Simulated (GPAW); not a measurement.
# InAs (P6_3mc) in GPAW: single point with PBE

Aim: the single point of InAs with PBE.

Everything below comes from runs of GPAW 26.7.0. Logs are shortened: lines on timing, memory, paths and dates and some standing lists are left out, and cuts for length are marked. The log counts tension as positive stress, the text compression.

### 1 Starting point

It takes space group P6_3mc (No. 186, hexagonal). The conventional cell has a = 4.311 Å, b = 4.311 Å, c = 7.089 Å, α = 90.00°, β = 90.00°, γ = 120.00°. In (site symmetry 3m) has 4 As at 2.64 to 2.65 Å as nearest neighbours. Around As (site symmetry 3m) lie 4 In at 2.64 to 2.65 Å.

Measurements of this composition are mostly on another form, of space group No. 216.

### 2 Single point, PBE

run.py

```python
from ase import Atoms
from ase.dft.bandgap import bandgap
from ase.io import write
from ase.units import GPa
from gpaw import GPAW, PW

atoms = Atoms(['In', 'In', 'As', 'As'],
              cell=[[4.3113997005, 0.0, 0.0],
                    [-2.1556998503, 3.7337816665, 0.0],
                    [0.0, 0.0, 7.08878558]],
              scaled_positions=[[0.3333333333, 0.6666666667, 0.00058814],
                                [0.6666666667, 0.3333333333, 0.50058814],
                                [0.3333333333, 0.6666666667, 0.37491186],
                                [0.6666666667, 0.3333333333, 0.87491186]],
              pbc=True)

calc = GPAW(mode=PW(450),
            xc='PBE',
            kpts={'size': (6, 6, 3), 'gamma': True},
            occupations={'name': 'fermi-dirac', 'width': 0.05},
            nbands=31,
            maxiter=120,
            txt='gpaw.txt')
atoms.calc = calc
energy = atoms.get_potential_energy()
forces = atoms.get_forces()
stress = atoms.get_stress()
calc.write('gs.gpw')
write('result.traj', atoms)
print(f'Energy: {energy:.6f} eV')
print('Forces (eV/A):')
print(forces.round(4))
print('Stress (GPa):', (stress / GPa).round(3))
print('Fermi level:', round(calc.get_fermi_level(), 4), 'eV')
print(f'Gap: {bandgap(calc)[0]:.4f} eV, direct: {bandgap(calc, direct=True)[0]:.4f} eV')
```

Potentials or basis: GPAW PAW data sets (gpaw-data 1.2.1), pw.

The run is started by

```console
$ OMP_NUM_THREADS=1 python run.py
```

gpaw.txt:

```text
__  _  _
 | _ |_)|_||  |
 |__||  | ||/\| - 26.7.0

Input parameters:
  mode=PW(ecut=450.00000000000006),
  kpts=MonkhorstPack(size=(6, 6, 3), gamma=True),
  maxiter=120,
  nbands=31,
  occupations=Occupations(name='fermi-dirac', width=0.05),
  xc=XC(name='PBE')

Diagonalizing LCAO Hamiltonian
Converting LCAO to pw mode

            As

        As  In

        In

Atoms  # Å, Bohr magnetons
|   | symbol |         x |        y |        z |    initial magnetic moments |
|---|--------|-----------|----------|----------|-----------------------------|
| 0 |     In | -0.000000 | 2.489188 | 0.004169 | ( 0.0000,  0.0000,  0.0000) |
| 1 |     In |  2.155700 | 1.244594 | 3.548562 | ( 0.0000,  0.0000,  0.0000) |
| 2 |     As | -0.000000 | 2.489188 | 2.657670 | ( 0.0000,  0.0000,  0.0000) |
| 3 |     As |  2.155700 | 1.244594 | 6.202063 | ( 0.0000,  0.0000,  0.0000) |

Unit cell  # Å
| periodic |         x |        y |        z |  lengths |     angles |
|----------|-----------|----------|----------|----------|------------|
|      yes |  4.311400 | 0.000000 | 0.000000 | 4.311400 |  90.000000 |
|      yes | -2.155700 | 3.733782 | 0.000000 | 4.311400 |  90.000000 |
|      yes |  0.000000 | 0.000000 | 7.088786 | 7.088786 | 120.000000 |

Number of symmetries: 6
Symmetry operations  # r_c * U_cc + t_c -> r_c
|   | kind |            matrix            |
|---|------|------------------------------|
| 0 |  σ   |  1, 1, 0,  0,-1, 0,  0, 0, 1 |
| 1 |  E   |  1, 0, 0,  0, 1, 0,  0, 0, 1 |
| 2 |  C3  |  0, 1, 0, -1,-1, 0,  0, 0, 1 |
| 3 |  σ   |  0,-1, 0, -1, 0, 0,  0, 0, 1 |
| 4 |  σ   | -1, 0, 0,  1, 1, 0,  0, 0, 1 |
| 5 |  C3  | -1,-1, 0,  1, 0, 0,  0, 0, 1 |

BZ-sampling:
  Number of BZ points: 108
  Number of IBZ points: 17

  Monkhorst-Pack size: [6, 6, 3]
  Monkhorst-Pack shift: [0.08333333333333333, 0.08333333333333333, 0.0]

K-points  # in reciprocal-cell coordinates
|     |                                coordinates |     weight |
|-----|--------------------------------------------|------------|
|   0 | (  0.00000000,   0.00000000,   0.00000000) | 0.00925926 |
|   1 | (  0.00000000,   0.00000000,   0.33333333) | 0.01851852 |
|   2 | (  0.16666667,   0.00000000,  -0.33333333) | 0.05555556 |
|   3 | (  0.16666667,   0.00000000,   0.00000000) | 0.05555556 |
|   4 | (  0.16666667,   0.00000000,   0.33333333) | 0.05555556 |
|   5 | (  0.33333333,  -0.16666667,   0.00000000) | 0.05555556 |
|   6 | (  0.33333333,  -0.16666667,   0.33333333) | 0.11111111 |
|   7 | (  0.33333333,   0.00000000,  -0.33333333) | 0.05555556 |
|   8 | (  0.33333333,   0.00000000,   0.00000000) | 0.05555556 |
|   9 | (  0.33333333,   0.00000000,   0.33333333) | 0.05555556 |
| ... |                                            |            |
|  16 | (  0.50000000,   0.50000000,   0.33333333) | 0.05555556 |

Plane wave coefficients: 2539
Cutoff: 450.00000000000006 eV

Spin-components: 1 (collinear spins)
Bands:           31
Projectors:      22
Spin-degeneracy: 2
Datatype:        complex128

Parallelization:
  kpt:    1
  domain: 1
  band:   1

Density:
  Valence electrons: 36.0
  Components: 1
  Grid points: [24 24 35]
  Charge: 0.0  # |e|

Potential:
  Grid points: [24 24 35]

species:
  In:
    name:    Indium
    Z:       49.0
    valence: 13
    core:    36
    charge:  0.0  # [|e|]
    compensation charges:
      type: gauss
      rc: 0.36  # [Å]
      lmax: 2
    cutoffs:
      filter: 2.09  # [Å]
      core: 2.48  # [Å]
    projectors
    | kind |    occ | energy [eV] | rcut [Å] |
    |------|--------|-------------|----------|
    |   5s |  2.000 |      -8.203 |    1.185 |
    |   5p |  1.000 |      -2.521 |    1.244 |
    |   4d | 10.000 |     -18.629 |    1.148 |
    |    s |        |      19.008 |    1.185 |
    |    p |        |      24.691 |    1.244 |
    |    d |        |       8.583 |    1.148 |

    Using partial waves for In as LCAO basis

  As:
    name:    Arsenic
    Z:       33.0
    valence: 5
    core:    28
    charge:  0.0  # [|e|]
    compensation charges:
      type: gauss
      rc: 0.33  # [Å]
      lmax: 2
    cutoffs:
      filter: 1.87  # [Å]
      core: 2.96  # [Å]
    projectors
    | kind |    occ | energy [eV] | rcut [Å] |
    |------|--------|-------------|----------|
    |   4s |  2.000 |     -14.487 |    1.058 |
    |   4p |  3.000 |      -5.196 |    1.058 |
    |    s |        |      12.725 |    1.058 |
    |    p |        |      22.016 |    1.058 |
    |    d |        |       0.000 |    1.058 |

    Using partial waves for As as LCAO basis

Reference energy: -442956.786521  # eV

eigensolver:
  PPCG
  Converge bands: occupied
  niter=2

density mixing:
  MSR1-Mixer
  Pratt-step length: 0.05
  Maximum mixing coefficient: 0.75
  Old densities: 10
  SVD Regularization: 0.005
  Good broyden scale: 1.0
  Trust region scale: 1.0
  Backstep threshold: 4.0
  History deletion threshold: 6.0
  Fourier metric: weight=20.0, sigma=0.015

occupation numbers:
  Fermi-Dirac:
    width: 0.0500  # eV

poisson solver:
  ecut: 3600.0000000000005  # eV

xc functional:
  name: PBE with 2 nearest neighbor stencil

convergence criteria:
- Maximum [total energy] change in last 3 cyles: 0.0005 eV / valence electron
- Maximum integral of absolute [dens]ity change: 0.0001 electrons / valence electron
- Maximum integral of absolute [eigenst]ate change: 4e-08 eV^2 / valence electron
maximum number of iterations: 120

SCF iterations
|iter     | |      energy | eigst |  dens |
|---------|-|-------------|-------|-------|
|iter:   1| |  -16.153232 | -0.52 |       |
|iter:   2| |  -16.063765 | -2.43 | -1.17 |
|iter:   3| |  -15.723608 | -1.91 | -1.21 |
|iter:   4| |  -15.724977 | -3.35 | -1.80 |
|iter:   5| |  -15.725086c| -4.07 | -2.33 |
|iter:   6| |  -15.725158c| -5.37 | -3.10 |
|iter:   7| |  -15.725167c| -6.33 | -3.56 |
|iter:   8| |  -15.725166c| -7.29 | -4.18c|
|iter:   9| |  -15.725166c| -8.47c| -4.80c|

Converged in 9 steps
Energy contributions relative to reference atoms: (reference = -442956.786521)

Energy contributions:
  Kinetic:          48.399511
  Coulomb:         -45.016507
  Zero:              0.419330
  External:          0.000000
  Xc:              -19.526626
  Entropy:          -0.001749
  Spinorbit:         0.000000
  ----------------------------
  Free energy:     -15.726041
  Extrapolated:    -15.725166

dipole moment: (-0.000006, -0.000009, -20.102429)  # |e|*Ang

Fermi level: 4.589
Eigenvalues  # (at kpt = [0.000, 0.000, 0.000])
| band index |      eig [eV] | occ [0-2] |
|------------|---------------|-----------|
|          0 |        -9.825 |     2.000 |
|        ... |               |           |
|         11 |        -5.759 |     2.000 |
|         12 |        -1.089 |     2.000 |
|         13 |         3.563 |     2.000 |
|         14 |         3.563 |     2.000 |
|         15 |         4.234 |     1.998 |
|         16 |         4.481 |     1.793 |
[... 8 lines left out ...]
|         25 |        11.746 |     0.000 |
|         26 |        12.119 |     0.000 |
|        ... |               |           |
|         30 |        13.974 |     0.000 |

No gap
No difference between direct/indirect transitions

Forces  # eV/Ang
|        x |       y |        z |
|----------|---------|----------|
| -0.00000 | 0.00000 |  0.01583 |  # In   0
|  0.00000 | 0.00000 |  0.01555 |  # In   1
| -0.00000 | 0.00000 | -0.01586 |  # As   2
|  0.00000 | 0.00000 | -0.01547 |  # As   3

Stress tensor  # eV/Ang^3
|         x |         y |         z |
|-----------|-----------|-----------|
| -0.005217 | -0.000000 |  0.000000 |
| -0.000000 | -0.005217 |  0.000000 |
|  0.000000 |  0.000000 | -0.004884 |

# Writing to gs.gpw (mode='')
```

Run time: 31 s. Hardware: 1 thread of Arm Neoverse V1, shared host; peak memory 0.18 GiB.

Results:

| Quantity | Value |
| --- | --- |
| Free energy | -15.7260 eV |
| Pressure | 0.8 GPa |
| Largest force | 0.016 eV/Å |
| Band gap on the k mesh | none (metal or under the smearing width) |

Forces on the atoms (eV/Å):
```
In   0.000  0.000  0.016
In   0.000  0.000  0.016
As   0.000  0.000 -0.016
As   0.000  0.000 -0.015
```

Levels at points of the mesh, in eV from the Fermi level:
```tsv
k point	band 14	band 15	band 16	band 17	band 18	band 19	band 20	band 21	band 22	band 23
(0.00, 0.00, 0.00)	-1.03	-1.03	-0.36	-0.11	-0.01	-0.01	0.66	3.71	3.71	4.00
(0.50, 0.50, 0.00)	-5.01	-3.39	-2.27	-1.91	-1.01	1.61	2.01	3.60	4.60	5.27
```

Caveat: the cutoff is short for stress and forces, so pressures can be off by a GPa or more; this crystal is a semiconductor, whose small gap the functional closes, so the metal is an error of the method.
